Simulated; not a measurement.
# Structure relaxation of OsO4

All numbers below come from DFT PBE, scalar-relativistic, plane waves, PAW. Cutoff 420 eV, Γ-centred k mesh, Gaussian smearing, no spin polarisation in the final step.

The start is a database structure of OsO4, space group C2/c (No. 15).

```xyz
10
Lattice="4.6610 -2.2180 0.0000 4.6610 2.2180 0.0000 -3.7689 0.0000 7.5809" Properties=species:S:1:pos:R:3 pbc="T T T"
Os    3.7187   -1.0942    1.8952
Os    1.8342    1.0942    5.6857
O     0.3849    0.1329    1.4610
O     7.0526    0.1329    2.3294
O     5.1681   -0.1329    6.1198
O    -1.4996   -0.1329    5.2515
O     4.1507   -0.1028    3.2232
O     3.2867   -0.1028    0.5672
O     1.4023    0.1028    4.3577
O     2.2662    0.1028    7.0137
```

Steps on the 6×6×4 mesh (10 atoms). 11 of 19 steps are shown, and the free energy counts from the last. Trial steps that were taken back and renewals of the plane-wave basis can be among the rows.

| step | ΔF (meV/atom) | V (Å³/atom) | P (GPa) | largest force component (eV/Å) |
| --- | --- | --- | --- | --- |
| 1 | 26.7 | 15.67 | 1.74 | 0.107 |
| 3 | 20.9 | 17.36 | -0.37 | 0.076 |
| 6 | 9.5 | 17.39 | 1.02 | 0.003 |
| 8 | 16.2 | 19.57 | -1.13 | 0.226 |
| 9 | 14.8 | 19.48 | 0.06 | 0.041 |
| 11 | 1.8 | 19.45 | 0.33 | 0.005 |
| 12 | 3.2 | 20.07 | 0.15 | 0.004 |
| 14 | 6.4 | 20.82 | 0.01 | 0.002 |
| 16 | 1.4 | 21.23 | 0.05 | 0.010 |
| 17 | 2.1 | 21.34 | -0.68 | 0.160 |
| 19 | 0.0 | 21.31 | 0.02 | 0.002 |

A final relaxation ran on a 6×6×4 mesh. The relaxed crystal, C2/c (No. 15):

```cif
data_structure
_symmetry_space_group_name_H-M 'C2/c'
_symmetry_Int_Tables_number 15
_cell_length_a 10.1973
_cell_length_b 4.9744
_cell_length_c 9.3718
_cell_angle_alpha 90.000
_cell_angle_beta 116.291
_cell_angle_gamma 90.000
_cell_volume 426.21
loop_
_atom_site_label
_atom_site_type_symbol
_atom_site_symmetry_multiplicity
_atom_site_Wyckoff_symbol
_atom_site_fract_x
_atom_site_fract_y
_atom_site_fract_z
_atom_site_occupancy
Os1 Os 4 e 0.00000 0.24939 0.25000 1
O1 O 8 f 0.10995 0.05035 0.19949 1
O2 O 8 f 0.10601 0.44844 0.40844 1
```

```yaml
Volume_per_atom: 21.3 Å³
Density: 4.0 g/cm³
Energy_over_the_elements: -1.045 eV/atom
Gap_on_the_6×6×4_mesh: 3.60 eV
```

Energies over the elements count from the elements' standard structures at the same level (O₂ as a molecule), with no empirical corrections.

The final run used a 6×6×4 mesh on its 10-atom cell and 0.02 eV smearing. Weakly bound directions are ill-defined at this level, which has no dispersion term. Spin–orbit coupling is left out.

Symmetry constrained the relaxation, so the result can be a saddle point.

Cost: 3 runs of about 12 core-minutes in all, on Arm Neoverse V1 (shared hosts).